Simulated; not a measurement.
The elements of this relaxed trial crystal are hidden behind letters.

```
lattice vectors (Å)
   2.7217    0.0000    0.0000
   0.0000    2.8041    0.0000
   0.0000    0.0000    7.3219
fractional positions
X 0.0000 0.5000 0.5000
Z 0.0000 0.0000 0.8210
Z 0.0000 0.0000 0.1790
```

Method: DFT PBE, scalar-relativistic, plane waves, PAW. Cutoff 420 eV, Γ-centred 16×16×6 mesh (3-atom cell), Gaussian smearing of 0.10 eV, no spin polarisation.

* Space group: Pmmm (No. 47)
* Conventional cell: a = 2.722 Å, b = 2.804 Å, c = 7.322 Å
* Volume per atom: 18.63 Å³
* Density: 3.03 g/cm³
* Energy over the elements: +0.24 eV/atom
* Gap on the 16×16×6 mesh of the 3-atom cell: 0 eV (a metal)

Energies are uncorrected and count from the elements' standard states at the same level.

Task: X is a d-block element of period 4 and Z is a p-block element of period 3. Which elements are they?

Result: X = Ti, Z = Al, so the formula is TiAl2. Density times volume gives a mean mass of 3.03 × 18.63/1.6605 = 34.0 u per atom, and this set has 33.9 u. Among the elements that the hints allow, noble gases aside, only these give it. Ti has 4 Ti at 2.72–2.80 Å and 4 Al at 2.74 Å; Al is surrounded by 5 Al at 2.62–2.80 Å and 2 Ti at 2.74 Å.

A structure relaxed within its symmetry needn't be a true minimum. Another cell of TiAl2 relaxed alike, in Cmmm (a cell as deposited in COD), lies 0.66 eV/atom lower, so this cell isn't the stable form at this level.

Wall times, where recorded: PBE single point (2 runs, 3 atoms), 2.3 to 62 s each; PBE cell relaxation (3 runs, 3 to 6 atoms), 51 s to 2 min each. They ran on one thread of Arm Neoverse V1. Launch command: `dft run input.yaml --threads 1 --pin off --max-ram 2560MiB --backend cpu --events-out ev --progress --plain --runs-dir out`. The times give a sense of scale, and aren't a controlled comparison. The hosts were shared, so the times are rough. The program was a development build.
